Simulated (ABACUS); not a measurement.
Input of an ABACUS 3.10.1 run:

Contents of INPUT:

```
INPUT_PARAMETERS
suffix              ZrO2
calculation         nscf
basis_type          pw
pseudo_dir          ./
symmetry            -1
dft_functional      MGGA_X_R2SCAN+MGGA_C_R2SCAN
ecutwfc             97.0
pseudo_rcut         7
nspin               1
nbands              35
ks_solver           dav
smearing_method     fd
smearing_sigma      0.00367493
scf_thr             1e-08
scf_nmax            100
mixing_type         broyden
mixing_beta         0.7
mixing_tau          1
init_chg            file
pw_diag_thr         1e-07
out_band            1
kpar                4
```

File STRU:

```
ATOMIC_SPECIES
Zr 91.2240 Zr_ONCV_PBE-1.2.upf
O 15.9990 O_ONCV_PBE-1.2.upf

LATTICE_CONSTANT
1.8897261246

LATTICE_VECTORS
4.8677074977 0.0000000000 0.0000000000
0.0000000000 4.8677074977 0.0000000000
0.0000000000 0.0000000000 3.2587998175

ATOMIC_POSITIONS
Direct

Zr
0.0
2
0.5000000000 0.5000000000 0.5000000000 1 1 1
0.0000000000 0.0000000000 0.0000000000 1 1 1

O
0.0
4
0.3055973300 0.6944026700 0.0000000000 1 1 1
0.8055973300 0.8055973300 0.5000000000 1 1 1
0.1944026700 0.1944026700 0.5000000000 1 1 1
0.6944026700 0.3055973300 0.0000000000 1 1 1
```

KPT

```
K_POINTS
12
Line
0.00000000 0.00000000 0.00000000 6 // G
0.00000000 0.50000000 0.00000000 6 // X
0.50000000 0.50000000 0.00000000 6 // M
0.00000000 0.00000000 0.00000000 6 // G
0.00000000 0.00000000 0.50000000 6 // Z
0.00000000 0.50000000 0.50000000 6 // R
0.50000000 0.50000000 0.50000000 6 // A
0.00000000 0.00000000 0.50000000 1 // Z
0.00000000 0.50000000 0.00000000 6 // X
0.00000000 0.50000000 0.50000000 1 // R
0.50000000 0.50000000 0.00000000 6 // M
0.50000000 0.50000000 0.50000000 1 // A
```

Potentials or basis: SG15 ONCV 1.2 PBE, plane waves.

Launch:

```bash
$ OMP_NUM_THREADS=1 mpirun -np 4 abacus > log
```

Question: What does it give for the band gap along the path?

Answer: 4.16 eV, direct.

Levels at the corners of the path, in eV from the Fermi level:
```tsv
point	band 20	band 21	band 22	band 23	band 24	band 25	band 26	band 27	band 28	band 29
Γ	-3.68	-2.93	-2.70	-2.70	-2.15	2.01	2.18	2.85	3.15	3.15
X	-4.81	-3.57	-3.57	-2.80	-2.80	2.61	2.61	3.74	3.74	4.06
M	-3.86	-3.26	-3.26	-2.97	-2.97	2.07	2.07	3.20	3.20	4.19
Γ	-3.68	-2.93	-2.70	-2.70	-2.15	2.01	2.18	2.85	3.15	3.15
Z	-4.20	-4.14	-4.14	-3.01	-3.01	3.27	3.27	3.64	3.64	3.82
R	-3.79	-3.78	-3.78	-3.08	-3.08	2.04	2.04	3.84	3.84	4.47
A	-4.12	-3.24	-3.24	-2.64	-2.64	2.83	2.83	3.63	3.63	3.87
Z	-4.20	-4.14	-4.14	-3.01	-3.01	3.27	3.27	3.64	3.64	3.82
X	-4.81	-3.57	-3.57	-2.80	-2.80	2.61	2.61	3.74	3.74	4.06
R	-3.79	-3.78	-3.78	-3.08	-3.08	2.04	2.04	3.84	3.84	4.47
M	-3.86	-3.26	-3.26	-2.97	-2.97	2.07	2.07	3.20	3.20	4.19
A	-4.12	-3.24	-3.24	-2.64	-2.64	2.83	2.83	3.63	3.63	3.87
```

Caveat: the density is read from an earlier self-consistent run, whose mesh may be coarse.

Timing: the ABACUS run behind this (6 atoms in its input, one SCF iteration) needed 70 s on 4 MPI ranks of Intel Xeon 6975P-C (Granite Rapids). The host was shared with other jobs, which can slow a run.
